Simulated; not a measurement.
SbAs: convergence with smearing width

Crystal: SbAs.

```xyz
2
Lattice="2.0327 1.1736 3.7166 -2.0327 1.1736 3.7166 0.0000 -2.3472 3.7166" Properties=species:S:1:pos:R:3 pbc="T T T"
Sb    0.0000    0.0000    8.5954
As    0.0000    0.0000    2.5544
```

The cell is a database's computed one.

```yaml
Program: an electronic-structure code
Task: convergence study
Functional: PBE
Potentials_or_basis: built-in PAW
Cutoff: "420 eV (not typed: the program's choice for these potentials)"
k_mesh: 7 × 7 × 7
Occupations: gaussian, width 0.3 eV
Spin: spin-orbit coupling, no magnetisation
```

These are the settings of the first run; the series varies smearing width, with any setting tied to it.

Hardware: 2 threads of AMD EPYC (Zen 3), on a shared host.

```tsv
smearing width	energy less the tightest run, at zero smearing (meV/atom)	largest force (eV/Å)	SCF cycles	CPU time (s)	peak memory (GiB)
0.3 eV	-0.06	0.161	8	39	0.59
0.2 eV	-0.18	0.154	8	40	0.59
0.15 eV	-0.16	0.152	8	37	0.59
0.1 eV	-0.08	0.153	8	40	0.59
0.05 eV	0.01	0.154	8	40	0.59
0.025 eV	0.02	0.156	8	38	0.59
0.01 eV	0.00	0.157	7	34	0.59
0.005 eV	0.00	0.157	7	36	0.59
```

Against the tightest run, the energy stays within 1 meV/atom from 0.3 eV on; the largest force stays within 0.005 eV/Å from 0.3 eV on. Narrower smearing needs a denser k mesh, so at a fixed mesh the narrowest width isn't the most accurate. The tightest run that finished is the yardstick and may itself not be fully converged.
